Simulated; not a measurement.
Li3Sb: do energies and stresses tell the same story?

Method: DFT LDA, scalar-relativistic, plane waves, PAW.

Plane waves to 420 eV, a k mesh through Γ of 8×8×8 on the computed 4-atom cell and Gaussian smearing (0.02 eV); no spin polarisation.

Relaxed cell: Fm-3m, a = 6.381 Å, b = 6.381 Å, c = 6.381 Å, α = 90.00°, β = 90.00°, γ = 90.00°, 4 atoms in the primitive cell. Whether it is the stable form of this composition wasn't checked.

Energies at zero smearing and pressures from the stress tensor, at volumes with shape and atoms relaxed:
| V (Å³/atom) | E − E(first) (meV/atom) | P (GPa) |
| --- | --- | --- |
| 14.288 | 0.00 | 6.05 |
| 14.775 | -15.50 | 4.19 |
| 15.262 | -25.71 | 2.58 |
| 15.749 | -31.39 | 1.19 |
| 16.237 | -33.16 | 0.00 |
| 16.724 | -31.54 | -1.04 |
| 17.211 | -27.01 | -1.93 |
| 17.860 | -17.08 | -2.94 |

Check P = −dE/dV between neighbouring volumes, and get the bulk modulus from the pressures alone.

With 1 eV/Å³ = 160.2 GPa:
| middle V (Å³/atom) | −ΔE/ΔV (GPa) | mean P (GPa) |
| --- | --- | --- |
| 14.532 | 5.097 | 5.120 |
| 15.019 | 3.361 | 3.381 |
| 15.506 | 1.868 | 1.885 |
| 15.993 | 0.581 | 0.595 |
| 16.480 | -0.532 | -0.519 |
| 16.967 | -1.492 | -1.482 |
| 17.535 | -2.448 | -2.432 |

The two differ by 0.02 GPa at most. The mean of two end pressures misses the average over a step by about ΔV² P″/12, up to 0.02 GPa here; with that taken off 0.00 GPa remains. Around V = 16.237 Å³/atom, the two neighbours give B = −V ΔP/ΔV = 16.237 × 2.23 / 0.974 = 37.1 GPa, against B0 = 37.0 GPa from the Birch–Murnaghan fit of the energies.

Cost: 9 runs of about 0.88 core-minutes in all, on Arm Neoverse V1 (shared hosts).